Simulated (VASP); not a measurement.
# HfN: how does this run end? (transport in the constant relaxation-time approximation)

HfN, Fm-3m (no. 225), 2 atoms in the cell. PBEsol, Boltzmann transport, constant relaxation time; PAW potentials Hf_pv, N (PBE set).

INCAR:
```
PREC = Accurate
ENCUT = 520
EDIFF = 1E-8
LREAL = F
LASPH = T
LWAVE = F
LCHARG = F
ALGO = Normal
NELM = 100
ISMEAR = 1
SIGMA = 0.1
GGA = PS
ELPH_MODE = TRANSPORT
ELPH_SCATTERING_APPROX = CRTA
TRANSPORT_RELAXATION_TIME = 1E-14
ELPH_ISMEAR = -24
ELPH_SELFEN_TEMPS = 150 300 450 600
ELPH_SELFEN_CARRIER_DEN = 0.0
TRANSPORT_NEDOS = 501
KPAR = 4
ELPH_FERMI_NEDOS = 501
ELPH_NBANDS = 18
```

KPOINTS:
```
Automatic mesh
0
Gamma
  14 14 14
  0 0 0
```

KPOINTS_ELPH:
```
Automatic mesh
0
Gamma
  3 3 3
  0 0 0
```

POSCAR:
```
HfN
1.0
    0.0000000000      2.2560000000      2.2560000000
    2.2560000000      0.0000000000      2.2560000000
    2.2560000000      2.2560000000      0.0000000000
Hf N
1 1
Direct
    0.0000000000      0.0000000000      0.0000000000
    0.5000000000      0.5000000000      0.5000000000
```

Commands:
```
cat potpaw_PBE.64/Hf_pv/POTCAR potpaw_PBE.64/N/POTCAR > POTCAR
mpirun -np 4 vasp_std > vasp.out
```

## Answer

The run ends normally, but its results are wrong: conductivity at 300 K 2.07e7 in place of 1.69e7 S/m; Seebeck coefficient at 300 K -5.4 in place of -2.1 uV/K.

Cause: transport mesh far too coarse.

Dense mesh (KPOINTS_ELPH): 3 × 3 × 3 becomes 25 × 25 × 25.

Changes that mend it:
```
(KPOINTS_ELPH)
-  3 3 3
+  25 25 25
```

The working inputs serve as the yardstick here. Their own meshes and cutoffs needn't be converged.

Run times: 3 timed runs behind this (inputs of 2 atoms) took 7.8 s to 30 min of wall time each, on 4 MPI ranks of Intel Xeon Platinum 8259CL (Skylake/Cascade Lake). Of these: PBEsol relaxation, 30 min. The hosts were shared with other jobs.
